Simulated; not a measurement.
**HCl on several surfaces: where does it stick?**

Plane-wave DFT, PBE, scalar-relativistic PAW potentials, cutoff 420 eV, no spin-orbit coupling; no spin polarisation. One HCl on the relaxed slab of each surface, relaxed from 2 to 3 starts; the lowest end is kept. E_ads counts from the clean slab and the free molecule, negative is bound, no zero-point or thermal terms.

| surface | area per molecule (Å²) | slab thickness (Å) |
| --- | --- | --- |
| W (Im-3m)(110), top plane W | 29 | 4.5 |
| Ag (Fm-3m)(100), top plane Ag | 34 | 6.2 |
| Rh (Fm-3m)(111), top plane Rh | 25 | 4.4 |

Order the surfaces by binding, and say what becomes of the molecule.

| surface | E_ads (eV) | ends as | lowest atom over the slab (Å) |
| --- | --- | --- | --- |
| W (Im-3m)(110), top plane W | -2.46 | Cl + H | 1.01 |
| Rh (Fm-3m)(111), top plane Rh | -1.30 | Cl + H | 0.89 |
| Ag (Fm-3m)(100), top plane Ag | -0.07 | one piece | 2.09 |

What does that mean for selective growth or etching at 400 K?

Where it stays in one piece the residence time is τ = 10⁻¹³ s × exp(−E_ads/k_BT): Ag (Fm-3m)(100), top plane Ag 10^-12 s. Where it came apart without a barrier in the relaxation, the energy is that of a reaction, and the way back is recombination. The spread of 2.39 eV between the strongest and the weakest surface is 69 k_BT, which favours W (Im-3m)(110), top plane W. Selectivity in a process also hangs on barriers, coverage, defects and the groups that really cover the surface; few starts were tried, so lower ends can exist, and without a dispersion term weak binding is underestimated by some tenths of an eV.

Spin-orbit coupling, left out, matters for the members with heavy elements. Slabs are thin, meshes coarse (errors of a tenth or two of an eV), and their faces ideal or simply closed, not reconstructed as in a reactor.

Cost: about 150 core-minutes for the runs cited, on Arm Neoverse V2, Intel Xeon 6975P-C (Granite Rapids) (shared hosts).